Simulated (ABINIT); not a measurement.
Crystal: B2W.

```xyz
3
Lattice="3.0200 0.0000 0.0000 -1.5100 2.6154 0.0000 0.0000 0.0000 3.0500" Properties=species:S:1:pos:R:3 pbc="T T T"
W     0.0000    0.0000    0.0000
B     1.5100    0.8718    1.5250
B     0.0000    1.7436    1.5250
```

Base run:

| Quantity | Value |
| --- | --- |
| Program | ABINIT 10.8.3 (patched build) |
| Functional | LDA |
| Potentials or basis | PseudoDojo NC SR LDA v0.4.1 standard |
| Cutoff | 816 eV |
| k mesh | 8 × 8 × 7 |
| Occupations | fermi-dirac, width 0.05 eV |
| Spin | no spin polarisation |

Its results: band gap on the k mesh none (metal or under the smearing width); pressure 20.9 GPa.

Problem. The run is repeated on the same cell with these changes: functional from LDA to PBEsol; potentials or basis from PseudoDojo NC SR LDA v0.4.1 standard to PseudoDojo NC SR PBEsol v0.4.1 standard; cutoff from 816 eV to 925 eV. What comes out?

Solution. Band gap on the k mesh none (metal or under the smearing width); pressure 30.4 GPa.

Caveats: so large a pressure means that the cell lies far from this level's equilibrium, or that cutoff or potentials fall short (some runs); the pressure on the cell as given is tens of GPa (some runs).

Wall times with 3 atoms in the input: LDA single point, 5.1 s on 4 MPI ranks of AMD EPYC 9R45 (Zen 5); PBEsol single point, 12 s on 4 MPI ranks of Arm Neoverse N1. Launch command: `mpirun --bind-to none -np 4 abinit run.abi > log 2>&1`. The times give a sense of scale, and aren't a controlled comparison. The hosts were shared with other jobs, which can slow a run.
